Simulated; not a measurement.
# Two runs on BePd

The cell is COD entry 9008808, as deposited and not checked against the literature; nothing was relaxed. The listed cell was then made from it by scaling, straining or moving an atom.

First run: DFT, PBE, PAW with the program's default frozen-core files, scalar-relativistic.

Command: `dft run input.yaml --threads 1 --pin off --max-ram 2048MiB --backend cpu --events-out ev --progress --plain --runs-dir out` The run took about 2.8 s on 1 thread of a shared machine.

```yaml
crystal:
  lattice:
    - [2.831629682, 0.0, 0.0]
    - [0.0, 2.831629682, 0.0]
    - [0.0, 0.0, 2.831629682]
  atoms:
    - { symbol: Be, position: [0.0, 0.0, 0.0] }
    - { symbol: Pd, position: [0.5, 0.5, 0.5] }
kpoints:
  mp_grid: { grid: [12, 12, 12] }
scf:
  occupations: { method: fermi_dirac, width: 0.08 }
hamiltonian:
  xc: pbe
  pseudopotentials: { kind: paw }
output:
  forces: true
  stress: true
  eigenvalues: true
  efg: { contact_densities: true }
```

Result: converged; pressure -0.38 GPa; no gap on the k mesh; 6 SCF iterations.

Spin polarisation is left out, and whether a magnetic state lies lower isn't shown here.

A second run of a changed input logged this at its end:

```
Error: inconsistent input (hamiltonian.hubbard.sites[].l, hamiltonian.hubbard.sites[].shell): the file of Pd doesn't list 4f, and it can't be added: PBE doesn't bind the shell 4f of the free atom, whose level lies at +1.11 eV. Type an atom or ion with it (hamiltonian.pseudopotentials.projection_atoms), take another file or name another shell
```

Q: What was wrong with the input?

A: A U on a shell that isn't there, by this change (others could give a like log):
```diff
@@ -11,7 +11,9 @@
 scf:
   occupations: { method: fermi_dirac, width: 0.08 }
+  max_iter: 100
 hamiltonian:
   xc: pbe
   pseudopotentials: { kind: paw }
+  hubbard: { sites: [{ species: Pd, l: f, u_eff: 4.0 }] }
 output:
   forces: true
```
